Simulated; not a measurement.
**¹⁷O NMR of the central transition in SnPb2O4**

Cell: a Materials Project structure (computed, not necessarily an observed phase), taken as it stands.

Space group P4_2/mbc (No. 135); a = 8.8020, c = 6.3584 Å.

```
site  Wyckoff  site symmetry       x       y       z
  Sn       4d           2.22  0.0000  0.5000  0.7500
  Pb       8h            m..  0.3575  0.6611  0.0000
 O13       8h            m..  0.3761  0.0961  0.5000
 O21       8g            ..2  0.1653  0.3347  0.7500
```

One atom of each set is listed.

All values are calculated (DFT, r2SCAN, plane waves and PAW, scalar-relativistic, 500 eV cutoff, Γ-centred 3×3×3 k-points, Fermi–Dirac smearing 0.02 eV), not measured.

¹⁷O has I = 5/2 and Q = -25.58 mb (Pyykkö 2018); at 9.4 T its Larmor frequency is ν₀ = 54.3 MHz. Only the quadrupole interaction is simulated: positions count from each site's isotropic chemical shift, and J coupling is left out, as are shift anisotropy and dipolar coupling, which fast spinning averages.

**Question.** Give C_Q, η, the quadrupolar product P_Q = |C_Q|(1 + η²/3)^½, the second-order isotropic shift and the breadth of the pattern (fast magic-angle spinning) for each O site.

**Answer.** 

| site | first shell | C_Q (MHz) | η | P_Q (MHz) | δ_QIS (ppm) | breadth (kHz) |
| --- | --- | --- | --- | --- | --- | --- |
| O13 | 2 Sn at 2.11 Å, 1 Pb at 2.32 Å; also 1 Pb at 2.83 Å | 3.60 | 0.43 | 3.71 | -28.0 | 3.52 |
| O21 | 1 Sn at 2.06 Å, 2 Pb at 2.21 Å | 4.69 | 0.26 | 4.74 | -45.8 | 5.67 |

δ_QIS = −(ν_Q²/30ν₀²)[I(I+1) − 3/4](1 + η²/3) × 10⁶ ppm with ν_Q = 3|C_Q|/[2I(2I−1)]; it falls as 1/B₀² in ppm, and the breadth as 1/B₀ in kHz.

At O13 and O21 V_zz stands upright on the plane through its three neighbours (within 12°) in each case.

Without spin–orbit coupling the gradients at and beside Pb can be off by some per cent, at some sites by more.

The run took 2.1 min of wall time (2.1 min of CPU time) and 2 GiB at its peak, on 1 thread of Intel Xeon Platinum 8488C (Sapphire Rapids) (x86_64; 48 cores open to the job, memory cap 2.5 GiB, no GPU), a shared host with a load of 0.9 a core.
